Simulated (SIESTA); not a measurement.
MnO in SIESTA: the effect of fixed moment

Crystal: MnO.

```xyz
2
Lattice="0.0000 2.2220 2.2220 2.2220 0.0000 2.2220 2.2220 2.2220 0.0000" Properties=species:S:1:pos:R:3 pbc="T T T"
Mn    0.0000    0.0000    0.0000
O     2.2220    2.2220    2.2220
```

Alike in all runs:

* Program: SIESTA 5.4.2
* Task: single point
* Functional: PBE
* Potentials or basis: PseudoDojo 0.4 standard (PBE files)
* Basis: DZP (energy shift 0.003 Ry; two zetas on semicore shells)
* Grid cutoff: 800 Ry
* Energy shift: 0.003 Ry
* k mesh: 10 × 10 × 10
* Occupations: fermi-dirac, width 0.05 eV
* Spin: collinear spin, ferromagnetic start
* Starting moments: [4.0, 0.0] μB

```csv
fixed moment,energy over the lowest run (meV/atom),pressure (GPa)
2,816.3,-29.0
3,452.5,-23.1
4,?,?
5,0.0,5.9
```

What does the run with fixed moment 4 give?

Energy over the lowest run 127.3 meV/atom; pressure -12.2 GPa.

Worked out: A straight line through the other rows of the energy over the lowest run, of slope -266 meV/atom per unit of fixed moment, gives 245.9 meV/atom, against the run's 127.3. A straight line through the other rows of the pressure, of slope 12 GPa per unit of fixed moment, gives -7.4 GPa, against the run's -12.2.

Caveats: short orbitals over semicore shells can move pressures by several GPa; the basis of atomic orbitals isn't converged, which shifts pressures, moduli and gaps; the total moment is fixed, so each spin has its own Fermi level; a cell with one magnetic atom can't hold antiferromagnetic order, which such compounds often take; the moment is held away from its start (some runs); the pressure on the cell as given is tens of GPa (some runs).

Cost: 4 timed runs behind this (PBE single point; inputs of 2 atoms) took 51 to 88 s of wall time each, on one thread of Intel Xeon 6975P-C (Granite Rapids). Launch command of the longest: `siesta < MnO.fdf > MnO.out 2>&1`. The hosts were shared with other jobs, which can slow a run.
